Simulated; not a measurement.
Calculated electric field gradients for K2MoO4

The cell is a Materials Project structure (computed, not necessarily an observed phase).

```
K Mo O
1.0
     6.16927   -3.01918    0.00000
     6.16927    3.01918    0.00000
    -3.24296    0.00000    6.77029
K Mo O
4 2 8
Direct
  0.49067 0.49067 0.76538
  0.50933 0.50933 0.23462
  0.84480 0.84480 0.25108
  0.15520 0.15520 0.74892
  0.82430 0.82430 0.77403
  0.17570 0.17570 0.22597
  0.09630 0.61884 0.92457
  0.38116 0.90370 0.07543
  0.90370 0.38116 0.07543
  0.61884 0.09630 0.92457
  0.08794 0.08794 0.36048
  0.91206 0.91206 0.63952
  0.66787 0.66787 0.61789
  0.33213 0.33213 0.38211
```

Sites (sets of like atoms) are named by element and the number of their first atom in this list.

Method: Kohn–Sham DFT, r2SCAN, plane waves and PAW, scalar-relativistic, 500 eV cutoff, Γ-centred 4×4×3 k-points, Fermi–Dirac smearing 0.02 eV.

C_Q = eQV_zz/h, which is 24.18 MHz for Q = 1 b and V_zz = 10²¹ V/m²; η = (V_xx − V_yy)/V_zz. Directions are in the Cartesian axes of the cell vectors above, for the atom listed; none is given where the gradient is under 0.02 or η is above 0.95.

```json
{"site": "K1", "first atom": "1", "first shell": "8 O at 2.69–3.19 Å; also 1 K at 3.43 Å", "V_zz (10²¹ V/m²)": "-1.85", "η": "0.47", "direction of V_zz (x, y, z)": "0.23 0.00 0.97"}
{"site": "K3", "first atom": "3", "first shell": "8 O at 2.66–3.20 Å", "V_zz (10²¹ V/m²)": "-1.92", "η": "0.98", "direction of V_zz (x, y, z)": "–"}
{"site": "Mo", "first atom": "5", "first shell": "4 O at 1.77 Å", "V_zz (10²¹ V/m²)": "-3.13", "η": "0.44", "direction of V_zz (x, y, z)": "0.99 0.00 -0.16"}
{"site": "O7", "first atom": "7", "first shell": "1 Mo at 1.77 Å; also 4 K at 2.76–2.91 Å", "V_zz (10²¹ V/m²)": "-1.38", "η": "0.98", "direction of V_zz (x, y, z)": "–"}
{"site": "O11", "first atom": "11", "first shell": "1 Mo at 1.77 Å; also 4 K at 2.66–3.19 Å", "V_zz (10²¹ V/m²)": "1.32", "η": "0.56", "direction of V_zz (x, y, z)": "0.94 0.00 -0.33"}
{"site": "O13", "first atom": "13", "first shell": "1 Mo at 1.77 Å; also 4 K at 2.69–3.20 Å", "V_zz (10²¹ V/m²)": "1.27", "η": "0.34", "direction of V_zz (x, y, z)": "0.93 0.00 0.38"}
```

At O11 V_zz points along its bond to Mo (within 12°).

Without spin–orbit coupling (the program notes it for Mo) the gradients can shift by some per cent, and by up to a factor of two, as the program warns. Where η is near 1 the sign of V_zz means little.

The run behind this (14 atoms in its input) needed 53 s of wall time on one thread of Arm Neoverse V2. The command was `dft run input.yaml --threads 1 --pin off --max-ram 2560MiB --backend cpu --events-out ev --progress --plain --runs-dir out`. The host was shared, and the program was a development build.
